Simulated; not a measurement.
**Rh: the effect of functional**

The system is Rh.

```
CELL_PARAMETERS angstrom
2.67523 0.00000 0.00000
-1.33761 2.31682 0.00000
0.00000 0.00000 4.33809
ATOMIC_POSITIONS crystal
Rh 0.33333 0.66667 0.25000
Rh 0.66667 0.33333 0.75000
```

This isn't the form of Rh at room conditions, which is fcc.

The cell isn't the ideal one: volume scaled by 0.94.

Alike in all runs:

* Program: an electronic-structure code
* Task: single point
* Potentials or basis: all-electron LAPW, scalar-relativistic
* Basis error allowed: 0.001 eV/atom
* k mesh: 11 × 11 × 6
* Occupations: fermi-dirac, width 0.05 eV
* Spin: no spin polarisation

| functional | cutoff | pressure (GPa) |
| --- | --- | --- |
| LDA | 282 eV (chosen from the basis error) | -3.8 |
| PBEsol | 283 eV (chosen from the basis error) | 2.5 |
| r2SCAN | 283 eV (chosen from the basis error) | ? |

**Question.** What does the run with functional r2SCAN give?

**Answer.** Pressure 7.1 GPa.

Wall time of the runs with 2 atoms in the input: LDA single point, 20 s; r2SCAN single point, 26 s; PBEsol single point, 26 s. They ran on one thread of Intel Xeon at 2.7 GHz. Each time covers all that its run computed. The hosts were shared, so the times are rough. The program was a development build.
